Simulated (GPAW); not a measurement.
# As2Ru (Anduoite) (Pnnm) in GPAW: band structure with r2SCAN

Aim: the band structure of As2Ru (Anduoite) with r2SCAN.

Program: GPAW 26.7.0. These are calculated values, not measurements. Logs are shortened: lines on timing, memory, paths and dates and some standing lists are left out, and cuts for length are marked. The log counts tension as positive stress, the text compression.

### Step 1. Starting point

Symmetry: Pnnm, No. 58, orthorhombic system. Conventional cell: a = 5.428 Å, b = 6.183 Å, c = 2.969 Å, α = 90.00°, β = 90.00°, γ = 90.00°. Ru (site symmetry 2/m) is surrounded by 6 As at 2.45 to 2.47 Å. As (site symmetry m) is surrounded by 3 Ru at 2.45 to 2.47 Å and 1 As at 2.48 Å.

### Step 2. Band structure, r2SCAN

The input, run.py:

```python
from ase import Atoms
from ase.dft.bandgap import bandgap
from ase.io import write
from ase.units import GPa
from gpaw import GPAW, PW

atoms = Atoms(['Ru', 'Ru', 'As', 'As', 'As', 'As'],
              cell=[[5.4279, 0.0, 0.0],
                    [0.0, 6.1834, 0.0],
                    [0.0, 0.0, 2.9685]],
              scaled_positions=[[0.5, 0.5, 0.5],
                                [0.0, 0.0, 0.0],
                                [0.33, 0.8666, 0.5],
                                [0.67, 0.1334, 0.5],
                                [0.83, 0.6334, 0.0],
                                [0.17, 0.3666, 0.0]],
              pbc=True)

calc = GPAW(mode=PW(600),
            xc='MGGA_X_R2SCAN+MGGA_C_R2SCAN',
            kpts={'size': (4, 3, 6), 'gamma': True},
            occupations={'name': 'fermi-dirac', 'width': 0.05},
            nbands=46,
            convergence={'density': 1e-05, 'energy': 1e-05},
            maxiter=150,
            txt='gpaw.txt')
atoms.calc = calc
energy = atoms.get_potential_energy()
forces = atoms.get_forces()
stress = atoms.get_stress()
calc.write('gs.gpw')
write('result.traj', atoms)
print(f'Energy: {energy:.6f} eV')
print('Forces (eV/A):')
print(forces.round(4))
print('Stress (GPa):', (stress / GPa).round(3))
print('Fermi level:', round(calc.get_fermi_level(), 4), 'eV')
print(f'Gap: {bandgap(calc)[0]:.4f} eV, direct: {bandgap(calc, direct=True)[0]:.4f} eV')

path = atoms.cell.bandpath('GXSYGZURTZ,YT,UX,SR', npoints=80, eps=1e-4)
bs_calc = calc.fixed_density(kpts=path, symmetry='off', nbands=68,
                             convergence={'bands': 'CBM+6.0', 'eigenstates': 1e-6}, txt='bands.txt')
bs = bs_calc.band_structure()
bs.write('bs.json')
print(f'Gap on the path: {bandgap(bs_calc)[0]:.4f} eV')
```

Potentials or basis: GPAW PAW data sets (gpaw-data 1.2.1), pw.

Command:

```bash
$ OMP_NUM_THREADS=1 python run.py
```

gpaw.txt:

```text
__  _  _
 | _ |_)|_||  |
 |__||  | ||/\| - 26.7.0

Input parameters:
  mode=PW(ecut=600.0),
  convergence={'density': 1e-05, 'energy': 1e-05},
  kpts=MonkhorstPack(size=(4, 3, 6), gamma=True),
  maxiter=150,
  nbands=46,
  occupations=Occupations(name='fermi-dirac', width=0.05),
  xc=XC(name='MGGA_X_R2SCAN+MGGA_C_R2SCAN')

Diagonalizing LCAO Hamiltonian
Converting LCAO to pw mode
     .------------.
    /|            |
   / |            |
  /  |   As       |
 *   .---Ru-------.
 |  /     As  As /
 | /            /
 |/  As        /
 Ru-----------*

Atoms  # Å, Bohr magnetons
|   | symbol |        x |        y |        z |    initial magnetic moments |
|---|--------|----------|----------|----------|-----------------------------|
| 0 |     Ru | 2.713950 | 3.091700 | 1.484250 | ( 0.0000,  0.0000,  0.0000) |
| 1 |     Ru | 0.000000 | 0.000000 | 0.000000 | ( 0.0000,  0.0000,  0.0000) |
| 2 |     As | 1.791207 | 5.358534 | 1.484250 | ( 0.0000,  0.0000,  0.0000) |
| 3 |     As | 3.636693 | 0.824866 | 1.484250 | ( 0.0000,  0.0000,  0.0000) |
| 4 |     As | 4.505157 | 3.916566 | 0.000000 | ( 0.0000,  0.0000,  0.0000) |
| 5 |     As | 0.922743 | 2.266834 | 0.000000 | ( 0.0000,  0.0000,  0.0000) |

Unit cell  # Å
| periodic |        x |        y |        z |  lengths |    angles |
|----------|----------|----------|----------|----------|-----------|
|      yes | 5.427900 | 0.000000 | 0.000000 | 5.427900 | 90.000000 |
|      yes | 0.000000 | 6.183400 | 0.000000 | 6.183400 | 90.000000 |
|      yes | 0.000000 | 0.000000 | 2.968500 | 2.968500 | 90.000000 |

Number of symmetries: 4
Symmetry operations  # r_c * U_cc + t_c -> r_c
|   | kind |            matrix            |
|---|------|------------------------------|
| 0 |  E   |  1, 0, 0,  0, 1, 0,  0, 0, 1 |
| 1 |  σ   |  1, 0, 0,  0, 1, 0,  0, 0,-1 |
| 2 |  C2  | -1, 0, 0,  0,-1, 0,  0, 0, 1 |
| 3 |  i   | -1, 0, 0,  0,-1, 0,  0, 0,-1 |

BZ-sampling:
  Number of BZ points: 72
  Number of IBZ points: 28

  Monkhorst-Pack size: [4, 3, 6]
  Monkhorst-Pack shift: [0.125, 0.0, 0.08333333333333333]

K-points  # in reciprocal-cell coordinates
|     |                                coordinates |     weight |
|-----|--------------------------------------------|------------|
|   0 | (  0.00000000,   0.00000000,   0.00000000) | 0.01388889 |
|   1 | (  0.00000000,   0.00000000,   0.16666667) | 0.02777778 |
|   2 | (  0.00000000,   0.00000000,   0.33333333) | 0.02777778 |
|   3 | (  0.00000000,   0.00000000,   0.50000000) | 0.01388889 |
|   4 | (  0.00000000,   0.33333333,   0.00000000) | 0.02777778 |
|   5 | (  0.00000000,   0.33333333,   0.16666667) | 0.05555556 |
|   6 | (  0.00000000,   0.33333333,   0.33333333) | 0.05555556 |
|   7 | (  0.00000000,   0.33333333,   0.50000000) | 0.02777778 |
|   8 | (  0.25000000,  -0.33333333,   0.00000000) | 0.02777778 |
|   9 | (  0.25000000,  -0.33333333,   0.16666667) | 0.05555556 |
| ... |                                            |            |
|  27 | (  0.50000000,   0.33333333,   0.50000000) | 0.02777778 |

Plane wave coefficients: 3339
Cutoff: 600.0 eV

Spin-components: 1 (collinear spins)
Bands:           46
Projectors:      32
Spin-degeneracy: 2
Datatype:        complex128

Parallelization:
  kpt:    1
  domain: 1
  band:   1

Density:
  Valence electrons: 52.0
  Components: 1
  Grid points: [32 35 18]
  Charge: 0.0  # |e|

Potential:
  Grid points: [32 35 18]

species:
  Ru:
    name:    Ruthenium
    Z:       44.0
    valence: 16
    core:    28
    charge:  0.0  # [|e|]
    compensation charges:
      type: gauss
      rc: 0.39  # [Å]
      lmax: 2
    cutoffs:
      filter: 2.16  # [Å]
      core: 1.30  # [Å]
    projectors
    | kind |    occ | energy [eV] | rcut [Å] |
    |------|--------|-------------|----------|
    |   4s |  2.000 |     -76.316 |    1.281 |
    |   5s |  1.000 |      -4.236 |    1.281 |
    |   4p |  6.000 |     -46.423 |    1.286 |
    |   5p |  0.000 |      -0.913 |    1.286 |
    |   4d |  7.000 |      -5.203 |    1.254 |
    |    d |        |      22.008 |    1.254 |

    Using partial waves for Ru as LCAO basis

  As:
    name:    Arsenic
    Z:       33.0
    valence: 5
    core:    28
    charge:  0.0  # [|e|]
    compensation charges:
      type: gauss
      rc: 0.33  # [Å]
      lmax: 2
    cutoffs:
      filter: 1.87  # [Å]
      core: 2.96  # [Å]
    projectors
    | kind |    occ | energy [eV] | rcut [Å] |
    |------|--------|-------------|----------|
    |   4s |  2.000 |     -14.487 |    1.058 |
    |   4p |  3.000 |      -5.196 |    1.058 |
    |    s |        |      12.725 |    1.058 |
    |    p |        |      22.016 |    1.058 |
    |    d |        |       0.000 |    1.058 |

    Using partial waves for As as LCAO basis

Reference energy: -492502.144366  # eV

eigensolver:
  PPCG
  Converge bands: occupied
  niter=2

density mixing:
  MSR1-Mixer
  Pratt-step length: 0.05
  Maximum mixing coefficient: 0.75
  Old densities: 10
  SVD Regularization: 0.005
  Good broyden scale: 1.0
  Trust region scale: 1.0
  Backstep threshold: 4.0
  History deletion threshold: 6.0
  Fourier metric: weight=20.0, sigma=0.015

occupation numbers:
  Fermi-Dirac:
    width: 0.0500  # eV

poisson solver:
  ecut: 4800.0  # eV

xc functional:
  name: MGGA_X_R2SCAN+MGGA_C_R2SCAN with 2 nearest neighbor stencil

convergence criteria:
- Maximum integral of absolute [dens]ity change: 1e-05 electrons / valence electron
- Maximum [total energy] change in last 3 cyles: 1e-05 eV / valence electron
- Maximum integral of absolute [eigenst]ate change: 4e-08 eV^2 / valence electron
maximum number of iterations: 150

SCF iterations
|iter     | |      energy | eigst |  dens |
|---------|-|-------------|-------|-------|
|iter:   1| | -110.314993 | +0.45 |       |
|iter:   2| |  -98.855210 | -1.38 | -1.12 |
|iter:   3| |  -98.569186 | -1.83 | -1.16 |
|iter:   4| |  -98.582374 | -2.48 | -1.49 |
|iter:   5| |  -98.567638 | -2.98 | -1.86 |
|iter:   6| |  -98.563819 | -3.98 | -2.27 |
|iter:   7| |  -98.564441 | -4.27 | -2.47 |
|iter:   8| |  -98.564714 | -5.30 | -3.05 |
|iter:   9| |  -98.564741c| -6.20 | -3.55 |
|iter:  10| |  -98.564741c| -7.68c| -4.24 |
|iter:  11| |  -98.564741c| -7.78c| -4.72 |
|iter:  12| |  -98.564741c| -8.00c| -5.07c|

Converged in 12 steps
Energy contributions relative to reference atoms: (reference = -492502.144366)

Energy contributions:
  Kinetic:          33.894294
  Coulomb:         -34.480641
  Zero:             -0.947872
  External:          0.000000
  Xc:              -97.030513
  Entropy:          -0.000019
  Spinorbit:         0.000000
  ----------------------------
  Free energy:     -98.564751
  Extrapolated:    -98.564741

dipole moment: (-18.892769, -21.522421, -29.937812)  # |e|*Ang

Fermi level: 9.375
Eigenvalues  # (at kpt = [0.000, 0.000, 0.000])
| band index |      eig [eV] | occ [0-2] |
|------------|---------------|-----------|
|          0 |       -65.153 |     2.000 |
|        ... |               |           |
|         18 |         6.497 |     2.000 |
|         19 |         7.067 |     2.000 |
|         20 |         7.325 |     2.000 |
|         21 |         7.334 |     2.000 |
|         22 |         7.947 |     2.000 |
|         23 |         8.546 |     2.000 |
|         24 |         8.584 |     2.000 |
|         25 |         8.717 |     2.000 |
|         26 |        11.328 |     0.000 |
|         27 |        12.010 |     0.000 |
|         28 |        13.107 |     0.000 |
|         29 |        13.127 |     0.000 |
|         30 |        13.675 |     0.000 |
|         31 |        15.753 |     0.000 |
|         32 |        15.791 |     0.000 |
|         33 |        16.169 |     0.000 |
|        ... |               |           |
|         45 |        23.854 |     0.000 |

Gap: 0.886 eV
Transition (v -> c):
  (s=0, k=5, n=25, [0.00, 0.33, 0.17]) -> (s=0, k=2, n=26, [0.00, 0.00, 0.33])
Direct/indirect transitions are different
Direct gap: 1.209 eV
Transition at: (s=0, k=6, n=25, [0.00, 0.33, 0.33])

Forces  # eV/Ang
|        x |        y |       z |
|----------|----------|---------|
|  0.00000 |  0.00000 | 0.00000 |  # Ru   0
|  0.00000 |  0.00000 | 0.00000 |  # Ru   1
|  0.00692 | -0.02014 | 0.00000 |  # As   2
| -0.00692 |  0.02014 | 0.00000 |  # As   3
|  0.00700 |  0.02023 | 0.00000 |  # As   4
| -0.00700 | -0.02023 | 0.00000 |  # As   5

Stress tensor  # eV/Ang^3
|         x |         y |         z |
|-----------|-----------|-----------|
| -0.013784 | -0.000000 |  0.000000 |
| -0.000000 | -0.011508 |  0.000000 |
|  0.000000 |  0.000000 | -0.022622 |

# Writing to gs.gpw (mode='')
```

stdout:

```text
Energy: -98.564741 eV
Forces (eV/A):
[[ 0.      0.      0.    ]
 [ 0.      0.      0.    ]
 [ 0.0069 -0.0201  0.    ]
 [-0.0069  0.0201  0.    ]
 [ 0.007   0.0202  0.    ]
 [-0.007  -0.0202  0.    ]]
Stress (GPa): [-2.208 -1.844 -3.624  0.     0.    -0.   ]
Fermi level: 9.3752 eV
Gap: 0.8864 eV, direct: 1.2095 eV
Gap on the path: 0.5850 eV
```

bands.txt:

```text
Diagonalizing LCAO Hamiltonian
Converting LCAO to pw mode
convergence criteria:
- Maximum integral of absolute [eigenst]ate change: 1e-06 eV^2 / valence electron
maximum number of iterations: 150

SCF iterations
|iter     | |      energy | eigst |  dens |
|---------|-|-------------|-------|-------|
[... 30 lines left out ...]
         [0.5       , 0.        , 0.33333333],
         [0.5       , 0.        , 0.27777778],
[... 46 lines left out ...]
         [0.5       , 0.1       , 0.        ],
         [0.5       , 0.2       , 0.        ],
         [0.5       , 0.3       , 0.        ],
         [0.5       , 0.4       , 0.        ],
[... 9 lines left out ...]
         [0.5       , 0.3       , 0.5       ],
         [0.5       , 0.4       , 0.5       ],
         [0.5       , 0.5       , 0.5       ]])),
  maxiter=150,
  nbands=68,
  occupations=Occupations(name='fermi-dirac', width=0.05),
  symmetry=Symmetry(point_group=False, time_reversal=False),
  xc=XC(name='MGGA_X_R2SCAN+MGGA_C_R2SCAN')
```

Wall time 8.2 min (1 thread of Arm Neoverse V2, shared host); peak memory 0.79 GiB.

What came out:

```yaml
Free_energy: -98.5648 eV
Pressure: 2.6 GPa
Largest_force: 0.021 eV/Å
Band_gap_along_the_path: 0.58 eV, indirect (least direct gap 1.37 eV)
```

Forces in eV/Å, atoms in the order of the input:
```
Ru   0.000  0.000  0.000
Ru   0.000  0.000  0.000
As   0.007 -0.020  0.000
As  -0.007  0.020  0.000
As   0.007  0.020  0.000
As  -0.007 -0.020  0.000
```

Levels at the corners of the path, in eV from the valence-band top:
| point | band 23 | band 24 | band 25 | band 26 | band 27 | band 28 | band 29 | band 30 |
| --- | --- | --- | --- | --- | --- | --- | --- | --- |
| Γ | -1.11 | -0.51 | -0.47 | -0.34 | 2.27 | 2.95 | 4.05 | 4.07 |
| X | -1.18 | -1.18 | -0.63 | -0.63 | 1.29 | 1.29 | 3.01 | 3.01 |
| S | -1.71 | -1.71 | -1.01 | -1.01 | 1.94 | 1.94 | 3.01 | 3.01 |
| Y | -0.91 | -0.91 | -0.52 | -0.52 | 3.82 | 3.82 | 4.47 | 4.47 |
| Γ | -1.11 | -0.51 | -0.47 | -0.34 | 2.27 | 2.95 | 4.05 | 4.07 |
| Z | -0.58 | -0.58 | -0.41 | -0.41 | 3.28 | 3.28 | 3.48 | 3.48 |
| U | -1.68 | -1.68 | -0.06 | -0.06 | 1.37 | 1.37 | 1.56 | 1.56 |
| R | -1.46 | -1.46 | -0.12 | -0.12 | 1.46 | 1.46 | 3.21 | 3.21 |
| T | -0.65 | -0.65 | -0.40 | -0.40 | 2.30 | 2.30 | 4.66 | 4.66 |
| Z | -0.58 | -0.58 | -0.41 | -0.41 | 3.28 | 3.28 | 3.48 | 3.48 |
| Y | -0.91 | -0.91 | -0.52 | -0.52 | 3.82 | 3.82 | 4.47 | 4.47 |
| T | -0.65 | -0.65 | -0.40 | -0.40 | 2.30 | 2.30 | 4.66 | 4.66 |
| U | -1.68 | -1.68 | -0.06 | -0.06 | 1.37 | 1.37 | 1.56 | 1.56 |
| X | -1.18 | -1.18 | -0.63 | -0.63 | 1.29 | 1.29 | 3.01 | 3.01 |
| S | -1.71 | -1.71 | -1.01 | -1.01 | 1.94 | 1.94 | 3.01 | 3.01 |
| R | -1.46 | -1.46 | -0.12 | -0.12 | 1.46 | 1.46 | 3.21 | 3.21 |

Caveat: the PAW data sets were made with another functional, which shifts forces and pressure a little.
